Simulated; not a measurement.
A relaxation computed with an electronic-structure code, from input to last step.

```yaml
crystal:
  lattice:
    - [-2.7605438885, 2.7605438885, 4.4818606531]
    - [2.7605438885, -2.7605438885, 4.4818606531]
    - [2.7605438885, 2.7605438885, -4.4818606531]
  atoms:
    - { symbol: Ge, position: [0.0, 0.0, 0.0] }
    - { symbol: Ge, position: [0.75, 0.25, 0.5] }
    - { symbol: S, position: [0.375, 0.3599590949, 0.4849590949] }
    - { symbol: S, position: [0.6400409051, 0.125, 0.0150409051] }
    - { symbol: S, position: [0.875, 0.8900409051, 0.5150409051] }
    - { symbol: S, position: [0.1099590949, 0.625, 0.9849590949] }
basis:
  ecutwfc: 500
kpoints:
  mp_grid: { grid: [6, 6, 6] }
hamiltonian:
  xc: r2scan
scf:
  occupations: { method: gaussian, width: 0.02 }
output:
  forces: true
  stress: true
  eigenvalues: true
relax:
  adjacent_minimum: "off"
  f_tol: 0.01
  max_steps: 30
  cell: { stress_tol: 0.1, fix: [volume] }
```

```bash
dft run input.yaml --threads 1 --pin off --max-ram 2560MiB --backend cpu --events-out ev --progress --plain --runs-dir out
```

All numbers below come from DFT r2SCAN, scalar-relativistic, plane waves, PAW.

The volume is held at 0.94 times that of the relaxed cell.

Of 6 frames 5 are shown, positions in Å and forces in eV/Å; the SCF threshold varies from step to step. Steps run on the plane waves of an earlier cell, with a Pulay correction in the pressure. The basis is chosen afresh for the last frame, the zero of the energies, and at times for earlier ones too; energy and pressure step there, also at an unchanged geometry.

```xyz
6
Lattice="-2.7605 2.7605 4.4819 2.7605 -2.7605 4.4819 2.7605 2.7605 -4.4819" Properties=species:S:1:pos:R:3:forces:R:3 pbc="T T T" step=1 free_energy_over_end_meV_per_atom=3.67 pressure_GPa=3.23
Ge    0.0000    0.0000    0.0000    0.0000    0.0000    0.0000
Ge    0.0000    2.7605    2.2409    0.0000    0.0000    0.0000
S     1.2972    1.3803    1.1205    0.3384    0.0000    0.0000
S    -1.3803    1.4633    3.3614    0.0000   -0.3384    0.0000
S     1.4633    1.3803    5.6023   -0.3384    0.0000    0.0000
S     4.1408    1.2972   -1.1205    0.0000    0.3384    0.0000
6
Lattice="-2.7571 2.7571 4.4932 2.7571 -2.7571 4.4932 2.7571 2.7571 -4.4932" Properties=species:S:1:pos:R:3:forces:R:3 pbc="T T T" step=2 free_energy_over_end_meV_per_atom=0.44 pressure_GPa=1.98
Ge    0.0000    0.0000    0.0000    0.0000    0.0000    0.0000
Ge    0.0000    2.7571    2.2466    0.0000    0.0000    0.0000
S     1.3206    1.3785    1.1233    0.0605    0.0000    0.0000
S    -1.3785    1.4365    3.3699    0.0000   -0.0605    0.0000
S     1.4365    1.3785    5.6165   -0.0605    0.0000    0.0000
S     4.1356    1.3206   -1.1233    0.0000    0.0605    0.0000
6
Lattice="-2.7512 2.7512 4.5124 2.7512 -2.7512 4.5124 2.7512 2.7512 -4.5124" Properties=species:S:1:pos:R:3:forces:R:3 pbc="T T T" step=3 free_energy_over_end_meV_per_atom=0.20 pressure_GPa=1.66
Ge    0.0000    0.0000    0.0000    0.0000    0.0000    0.0000
Ge    0.0000    2.7512    2.2562    0.0000    0.0000    0.0000
S     1.3256    1.3756    1.1281   -0.0027    0.0000    0.0000
S    -1.3756    1.4256    3.3843    0.0000    0.0027    0.0000
S     1.4256    1.3756    5.6405    0.0027    0.0000    0.0000
S     4.1268    1.3256   -1.1281    0.0000   -0.0027    0.0000
6
Lattice="-2.7426 2.7426 4.5408 2.7426 -2.7426 4.5408 2.7426 2.7426 -4.5408" Properties=species:S:1:pos:R:3:forces:R:3 pbc="T T T" step=4 free_energy_over_end_meV_per_atom=0.07 pressure_GPa=1.53
Ge    0.0000    0.0000    0.0000    0.0000    0.0000    0.0000
Ge    0.0000    2.7426    2.2704    0.0000    0.0000    0.0000
S     1.3262    1.3713    1.1352   -0.0179    0.0000    0.0000
S    -1.3713    1.4164    3.4056    0.0000    0.0179    0.0000
S     1.4164    1.3713    5.6760    0.0179    0.0000    0.0000
S     4.1139    1.3262   -1.1352    0.0000   -0.0179    0.0000
6
Lattice="-2.7352 2.7352 4.5652 2.7352 -2.7352 4.5652 2.7352 2.7352 -4.5652" Properties=species:S:1:pos:R:3:forces:R:3 pbc="T T T" step=6 free_energy_over_end_meV_per_atom=0.00 pressure_GPa=1.55
Ge    0.0000    0.0000    0.0000    0.0000    0.0000    0.0000
Ge    0.0000    2.7352    2.2826    0.0000    0.0000    0.0000
S     1.3239    1.3676    1.1413    0.0003    0.0000    0.0000
S    -1.3676    1.4113    3.4239    0.0000   -0.0003    0.0000
S     1.4113    1.3676    5.7065   -0.0003    0.0000    0.0000
S     4.1028    1.3239   -1.1413    0.0000    0.0003    0.0000
```

The run took 120 s on 1 thread of Intel(R) Xeon(R) Platinum 8488C (Sapphire Rapids), with other jobs on the host, peak memory 0.91 GiB.